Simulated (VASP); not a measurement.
# LiTaO3 (R3c) in VASP: Born charges and dielectric tensor with LDA

Aim: the Born charges and dielectric tensor of LiTaO3 with LDA.

Everything below comes from runs of VASP 6.6.1. Logs are shortened: lines on timing, memory, paths and dates and some standing lists are left out, and cuts for length are marked.

### 1 Starting point

Symmetry: R3c, No. 161, trigonal system. The conventional cell has a = 5.076 Å, b = 5.076 Å, c = 13.673 Å, α = 90.00°, β = 90.00°, γ = 120.00°. Li (site symmetry 3) has 6 O at 1.99 to 2.26 Å as nearest neighbours. Ta (site symmetry 3) is surrounded by 6 O at 1.91 to 2.04 Å. O (site symmetry 1) is surrounded by 2 Ta at 1.91 to 2.04 Å and 1 Li at 1.99 Å.

### 2 Born charges and dielectric tensor, LDA

The input, INCAR:

```
SYSTEM = LiTaO3
PREC = Accurate ; ENCUT = 600
EDIFF = 1E-8 ; ISMEAR = 0
SIGMA = 0.02 ; LREAL = .FALSE.
LASPH = .TRUE. ; NELM = 60
ALGO = Normal ; ISIF = 2
LWAVE = .FALSE. ; LCHARG = .FALSE.
GGA = CA ; LEPSILON = .TRUE.
IBRION = 8 ; NSW = 1
```

The input, KPOINTS:

```
Automatic mesh
0
G
  3 3 3
  0 0 0
```

The input, POSCAR:

```
LiTaO3
1.0
    2.5377700000      1.4651800000      4.5577600000
   -2.5377700000      1.4651800000      4.5577600000
    0.0000000000     -2.9303700000      4.5577600000
Li Ta O
2 2 6
Direct
    0.7165200000      0.7165200000      0.7165200000
    0.2165200000      0.2165200000      0.2165200000
    0.0009600000      0.0009600000      0.0009600000
    0.5009600000      0.5009600000      0.5009600000
    0.2756500000      0.6282400000      0.8875400000
    0.6282400000      0.8875400000      0.2756500000
    0.8875400000      0.2756500000      0.6282400000
    0.3875400000      0.1282400000      0.7756500000
    0.7756500000      0.3875400000      0.1282400000
    0.1282400000      0.7756500000      0.3875400000
```

Potentials or basis: VASP PAW LDA potentials, release 64 (Li_sv, Ta_pv, O).

Launch:

```console
$ cat potpaw_LDA.64/Li_sv/POTCAR potpaw_LDA.64/Ta_pv/POTCAR potpaw_LDA.64/O/POTCAR > POTCAR
$ mpirun -np 1 vasp_std > vasp.out
```

OUTCAR:

```text
SYSTEM = LiTaO3
   PREC = Accurate
   ENCUT = 600
   EDIFF = 1E-8
   ISMEAR = 0
   LREAL = .FALSE.
   LASPH = .TRUE.
   NELM = 60
   ISIF = 2
   GGA = CA
   LEPSILON = .TRUE.
   IBRION = 8
   NSW = 1

 ion  position               nearest neighbor table
   1  0.717  0.717  0.717-   8 1.99  10 1.99   9 1.99   5 2.26   7 2.26   6 2.26   4 2.95   3 3.01
                             3 3.01   3 3.01
   2  0.217  0.217  0.217-   6 1.99   5 1.99   7 1.99  10 2.26   9 2.26   8 2.26   3 2.95   4 3.01
                             4 3.01   4 3.01
   3  0.001  0.001  0.001-   5 1.91   6 1.91   7 1.91   9 2.04   8 2.04  10 2.04   2 2.95   1 3.01
                             1 3.01   1 3.01
   4  0.501  0.501  0.501-  10 1.91   8 1.91   9 1.91   7 2.04   6 2.04   5 2.04   1 2.95   2 3.01
                             2 3.01   2 3.01
   5  0.276  0.628  0.888-   3 1.91   2 1.99   4 2.04   1 2.26
   6  0.628  0.888  0.276-   3 1.91   2 1.99   4 2.04   1 2.26
   7  0.888  0.276  0.628-   3 1.91   2 1.99   4 2.04   1 2.26
   8  0.388  0.128  0.776-   4 1.91   1 1.99   3 2.04   2 2.26
   9  0.776  0.388  0.128-   4 1.91   1 1.99   3 2.04   2 2.26
  10  0.128  0.776  0.388-   4 1.91   1 1.99   3 2.04   2 2.26

  LATTYP: Found a trigonal (rhomboedric) cell.
 ALAT       =     5.4185058109
 COS(alpha) =     0.5612919098

  Lattice vectors:

 A1 = (   2.5377700000,   1.4651800000,   4.5577600000)
[... 615 lines left out ...]
  3Y    -0.123979    2.062065    0.000001    1.040812    0.175358   -0.000002    0.012761  -27.252899    0.000021  -12.157130   12.408162   -0.000013    2.207165    0.272481   -0.704074    5.026923    6.803691    3.795255   -2.039152    5.980082   -3.091185    2.597817   -1.260559   -0.316814    0.755314   -0.102507   -0.050634    2.679469    0.914127    0.367446
  3Z     0.000000    0.000001   -1.622826    0.000000   -0.000002    2.977801    0.000000    0.000021  -28.306879    0.000000   -0.000013   17.895017   -4.201903    0.782739    1.824722    2.778824    3.247586    1.824722    1.423078   -4.030329    1.824722    2.084793    0.368859    1.194241   -1.361839    1.621054    1.194241   -0.722954   -1.989916    1.194241
  4X     0.175358    1.040812    0.000000    2.062062   -0.123979    0.000000   12.408142  -12.157130    0.000000  -27.252857    0.012761   -0.000000   -1.213416    1.342265    0.153679    0.961265    1.423915    0.241379   -0.196786    3.266420   -0.395058    1.900470   -1.563633   -1.378198    2.724088    5.502443   -2.597687    8.431675    1.256126    3.975885
  4Y    -1.040812    0.175358   -0.000002    0.123979    2.062065    0.000001   12.157130   12.408162   -0.000013   -0.012761  -27.252899    0.000021   -2.679469    0.914127    0.367446   -2.597817   -1.260559   -0.316814   -0.755314   -0.102507   -0.050634   -5.026923    6.803691    3.795255    2.039152    5.980082   -3.091185   -2.207165    0.272481   -0.704074
  4Z    -0.000000   -0.000002    2.977801   -0.000000    0.000001   -1.622826    0.000000   -0.000013   17.895017    0.000000    0.000021  -28.306879    0.722954   -1.989916    1.194241   -2.084793    0.368859    1.194241    1.361839    1.621054    1.194241   -2.778824    3.247586    1.824722   -1.423078   -4.030329    1.824722    4.201903    0.782739    1.824722
  5X    -0.034787   -0.420210   -0.481003    0.296407    0.278741   -0.011508    8.433351    2.204757   -4.215015   -1.215293   -2.685103    0.736784  -18.451486   -2.665708    9.133400    1.469824    2.639691    0.693607    4.827571   -0.697708    1.050276    0.689362   -1.065556   -2.665052    4.763625    1.804388   -3.153494   -0.778574    0.606708   -1.087994
  5Y    -0.169611    0.018571   -0.255200   -0.168916    0.616351    0.037372   -1.267749    0.266268    0.781779    1.342197    0.919057   -1.996914   -2.665927   -9.504775    3.548924    1.132715    3.769739    0.402674    0.809211    0.411656    0.220171   -0.349188   -0.128629    0.792400    1.939057    2.600279   -1.421959   -0.601789    1.031483   -2.109247
  5Z    -0.450478   -0.379944   -0.321457   -0.091867    0.005547    0.490931   -3.973486   -0.700096    1.814757    0.153649    0.362195    1.205570    9.129084    3.549081  -12.359155   -0.332740   -1.022254   -0.866803   -0.692994    0.401360   -0.868306   -2.017776    1.915644    3.871700   -2.805340   -2.019801    3.908318    1.081949   -2.111732    3.124446
  6X     0.260631   -0.000948    0.019492    0.488808    0.057833    0.038119    1.902305    5.038454    2.784549    0.966962   -2.602122   -2.097769    1.467352    1.130814   -0.334465   -9.432780   -2.541035   -1.493252    1.561257   -1.185503    0.001922    1.520155   -0.066435    0.345298    0.576836   -0.180758   -1.282661    0.688474    0.349701    2.018766
  6Y     0.249651   -0.276849    0.544162   -0.389824    0.423949   -0.008720    1.565949    6.797319    3.259422    1.425175   -1.263203    0.360381    2.637732    3.771880   -1.019652   -2.541254  -18.523476   -9.684211   -2.692480    3.678305   -0.802018    0.068235    5.843747    3.441983   -1.389252   -0.323933    1.996851    1.066069   -0.127741    1.911800
  6Z    -0.103802    0.580099   -0.321457    0.050737    0.076785    0.490931    1.380444    3.791188    1.814757    0.236846   -0.314163    1.205570    0.694084    0.399472   -0.868306   -1.490958   -9.680552  -12.359155   -0.718928    0.799290   -0.866803   -0.346525    3.439394    3.908318   -2.369784    0.118867    3.124446    2.667886    0.789620    3.871700
  7X    -0.250169    0.045260    0.461511    0.583920    0.334912   -0.026611    2.713772   -2.034452    1.430467   -0.196027   -0.753724    1.360984    4.828254    0.806278   -0.695529    1.563916   -2.693483   -0.715812  -14.050096    5.207071   -7.640148    0.581095    1.386792    2.370655   -0.536733   -0.358698    0.646286    4.762067   -1.939957    2.808196
  7Y     0.295859    0.233954   -0.288961   -0.112745    0.328838   -0.028653   -5.506959    5.985862   -4.041205    3.273577   -0.100213    1.636530   -0.700701    0.411303    0.399345   -1.186566    3.675315    0.799482    5.206852  -13.906176    6.135314    0.178298   -0.328193    0.112389    0.357672    1.097474   -2.704209   -1.805288    2.601837   -2.020033
  7Z     0.554281   -0.200154   -0.321457    0.041129   -0.082333    0.490931    2.593042   -3.091096    1.814757   -0.390495   -0.048035    1.205570    1.051668    0.222967   -0.866803   -0.001090   -0.800830   -0.868306   -7.638127    6.131498  -12.359155    1.287836    1.992858    3.124446   -0.650110   -2.705273    3.871700    3.151865   -1.419602    3.908318
  8X     0.488808   -0.057833   -0.038119    0.260631    0.000948   -0.019492    0.966962    2.602122    2.097769    1.902305   -5.038454   -2.784549    0.688474   -0.349701   -2.018766    1.520155    0.066435   -0.345298    0.576836    0.180758    1.282661   -9.432780    2.541035    1.493252    1.561257    1.185503   -0.001922    1.467352   -1.130814    0.334465
  8Y     0.389824    0.423949   -0.008720   -0.249651   -0.276849    0.544162   -1.425175   -1.263203    0.360381   -1.565949    6.797319    3.259422   -1.066069   -0.127741    1.911800   -0.068235    5.843747    3.441983    1.389252   -0.323933    1.996851    2.541254  -18.523476   -9.684211    2.692480    3.678305   -0.802018   -2.637732    3.771880   -1.019652
  8Z    -0.050737    0.076785    0.490931    0.103802    0.580099   -0.321457   -0.236846   -0.314163    1.205570   -1.380444    3.791188    1.814757   -2.667886    0.789620    3.871700    0.346525    3.439394    3.908318    2.369784    0.118867    3.124446    1.490958   -9.680552  -12.359155    0.718928    0.799290   -0.866803   -0.694084    0.399472   -0.868306
  9X     0.583920   -0.334912    0.026611   -0.250169   -0.045260   -0.461511   -0.196027    0.753724   -1.360984    2.713772    2.034452   -1.430467    4.762067    1.939957   -2.808196    0.581095   -1.386792   -2.370655   -0.536733    0.358698   -0.646286    1.563916    2.693483    0.715812  -14.050096   -5.207071    7.640148    4.828254   -0.806278    0.695529
  9Y     0.112745    0.328838   -0.028653   -0.295859    0.233954   -0.288961   -3.273577   -0.100213    1.636530    5.506959    5.985862   -4.041205    1.805288    2.601837   -2.020033   -0.178298   -0.328193    0.112389   -0.357672    1.097474   -2.704209    1.186566    3.675315    0.799482   -5.206852  -13.906176    6.135314    0.700701    0.411303    0.399345
  9Z    -0.041129   -0.082333    0.490931   -0.554281   -0.200154   -0.321457    0.390495   -0.048035    1.205570   -2.593042   -3.091096    1.814757   -3.151865   -1.419602    3.908318   -1.287836    1.992858    3.124446    0.650110   -2.705273    3.871700    0.001090   -0.800830   -0.868306    7.638127    6.131498  -12.359155   -1.051668    0.222967   -0.866803
 10X     0.296407   -0.278741    0.011508   -0.034787    0.420210    0.481003   -1.215293    2.685103   -0.736784    8.433351   -2.204757    4.215015   -0.778574   -0.606708    1.087994    0.689362    1.065556    2.665052    4.763625   -1.804388    3.153494    1.469824   -2.639691   -0.693607    4.827571    0.697708   -1.050276  -18.451486    2.665708   -9.133400
 10Y     0.168916    0.616351    0.037372    0.169611    0.018571   -0.255200   -1.342197    0.919057   -1.996914    1.267749    0.266268    0.781779    0.601789    1.031483   -2.109247    0.349188   -0.128629    0.792400   -1.939057    2.600279   -1.421959   -1.132715    3.769739    0.402674   -0.809211    0.411656    0.220171    2.665927   -9.504775    3.548924
 10Z     0.091867    0.005547    0.490931    0.450478   -0.379944   -0.321457   -0.153649    0.362195    1.205570    3.973486   -0.700096    1.814757   -1.081949   -2.111732    3.124446    2.017776    1.915644    3.871700    2.805340   -2.019801    3.908318    0.332740   -1.022254   -0.866803    0.692994    0.401360   -0.868306   -9.129084    3.549081  -12.359155

 Eigenvectors and eigenvalues of the dynamical matrix
   1 f  =   27.614368 THz   173.506192 2PiTHz  921.116169 cm-1   114.203798 meV
   2 f  =   20.497954 THz   128.792441 2PiTHz  683.738136 cm-1    84.772686 meV
   3 f  =   20.497952 THz   128.792432 2PiTHz  683.738085 cm-1    84.772680 meV
   4 f  =   17.865447 THz   112.251913 2PiTHz  595.927161 cm-1    73.885518 meV
   5 f  =   17.865440 THz   112.251870 2PiTHz  595.926933 cm-1    73.885490 meV
   6 f  =   17.779779 THz   111.713645 2PiTHz  593.069583 cm-1    73.531224 meV
[... 19 lines left out ...]
  26 f  =    4.272082 THz    26.842282 2PiTHz  142.501314 cm-1    17.667903 meV
  27 f  =    4.272081 THz    26.842276 2PiTHz  142.501281 cm-1    17.667899 meV
  28 f/i=    0.002850 THz     0.017909 2PiTHz    0.095077 cm-1     0.011788 meV
  29 f/i=    0.066335 THz     0.416795 2PiTHz    2.212694 cm-1     0.274339 meV
  30 f/i=    0.066335 THz     0.416795 2PiTHz    2.212696 cm-1     0.274339 meV

 MACROSCOPIC STATIC DIELECTRIC TENSOR IONIC CONTRIBUTION
 ------------------------------------------------------
          34.418813     0.000000     0.000000
          -0.000000    34.418866    -0.000023
           0.000000    -0.000023    31.559432
 ------------------------------------------------------

 ELASTIC MODULI CONTR FROM IONIC RELAXATION (kBar)
 Direction    XX          YY          ZZ          XY          YZ          ZX
 --------------------------------------------------------------------------------
 XX       -1852.8071   -912.3393   -890.7280     -0.0000    214.6280      0.0000
 YY        -912.3393  -1852.8123   -890.7294     -0.0000   -214.6258      0.0000
 ZZ        -890.7280   -890.7294   -686.0865     -0.0000      0.0005      0.0000
 XY          -0.0000     -0.0000     -0.0000   -470.2410      0.0000    212.7060
 YZ         214.6280   -214.6258      0.0005      0.0000   -847.4274      0.0000
 ZX           0.0000      0.0000      0.0000    212.7060      0.0000   -836.3731
 --------------------------------------------------------------------------------

 PIEZOELECTRIC TENSOR IONIC CONTR  for field in x, y, z        (C/m^2)
          XX          YY          ZZ          XY          YZ          ZX
  --------------------------------------------------------------------------------
  x     0.00000     0.00000    -0.00000     1.98140    -0.00000    -2.19112
  y     1.98139    -1.98139     0.00000     0.00000    -2.19063    -0.00000
  z     0.25787     0.25787    -0.36022     0.00000     0.00000    -0.00000
```

It took 58 min on 1 thread of Intel Xeon Platinum 8259CL at 2.50GHz (Skylake/Cascade Lake), shared host; peak memory 0.52 GiB.

Results:

```
Band gap on the k mesh                                  : 3.77 eV, direct
Electronic dielectric tensor (diagonal)                 : 5.21, 5.21, 5.54
Born charges (mean of the diagonal)                     : Li +1.11; Ta +7.43; O -2.85 e
Highest phonon frequency at Γ, LO-TO splitting left out : 921 cm⁻¹
```

Levels at points of the mesh, in eV from the valence-band top:
| k point | band 28 | band 29 | band 30 | band 31 | band 32 | band 33 | band 34 | band 35 | band 36 | band 37 |
| --- | --- | --- | --- | --- | --- | --- | --- | --- | --- | --- |
| (0.00, 0.00, 0.00) | -0.45 | -0.45 | -0.26 | 0.00 | 0.00 | 3.77 | 3.77 | 4.09 | 5.87 | 5.87 |

Phonon frequencies in cm⁻¹ (negative: imaginary):
| q point | frequencies |
| --- | --- |
| (0.000, 0.000, 0.000) | -2 -2 0 143 143 177 192 192 212 250 250 271 288 329 329 386 401 402 402 414 414 449 461 461 593 596 596 684 684 921 |

Electronic dielectric tensor:
```
5.21 0.00 0.00
0.00 5.21 0.00
0.00 0.00 5.54
```

Born effective charge tensors (e):
atom 1, Li
```
 1.15  0.17  0.00
-0.17  1.15  0.00
 0.00  0.00  1.04
```
atom 2, Li
```
 1.15 -0.17  0.00
 0.17  1.15  0.00
 0.00  0.00  1.04
```
atom 3, Ta
```
 7.34 -1.60  0.00
 1.60  7.34  0.00
 0.00  0.00  7.59
```
atom 4, Ta
```
 7.34  1.60  0.00
-1.60  7.34  0.00
 0.00  0.00  7.59
```
atom 5, O
```
-3.54 -0.89  1.68
-0.91 -2.12  0.85
 1.73  0.81 -2.88
```
atom 6, O
```
-1.70 -0.16 -0.10
-0.17 -3.96 -1.88
-0.17 -1.91 -2.88
```
atom 7, O
```
-3.25  1.07 -1.57
 1.05 -2.41  1.03
-1.57  1.10 -2.88
```
atom 8, O
```
-1.70  0.16  0.10
 0.17 -3.96 -1.88
 0.17 -1.91 -2.88
```
atom 9, O
```
-3.25 -1.07  1.57
-1.05 -2.41  1.03
 1.57  1.10 -2.88
```
atom 10, O
```
-3.54  0.89 -1.68
 0.91 -2.12  0.85
-1.73  0.81 -2.88
```

Caveat: the k mesh is coarse (spacing up to 0.50 Å⁻¹), so the values aren't converged; spin-orbit coupling is left out, which moves the levels of the heavy elements; an odd mesh through Γ misses points on the zone boundary, where band edges often lie. As with any semilocal functional, this LDA gap is likely too small.
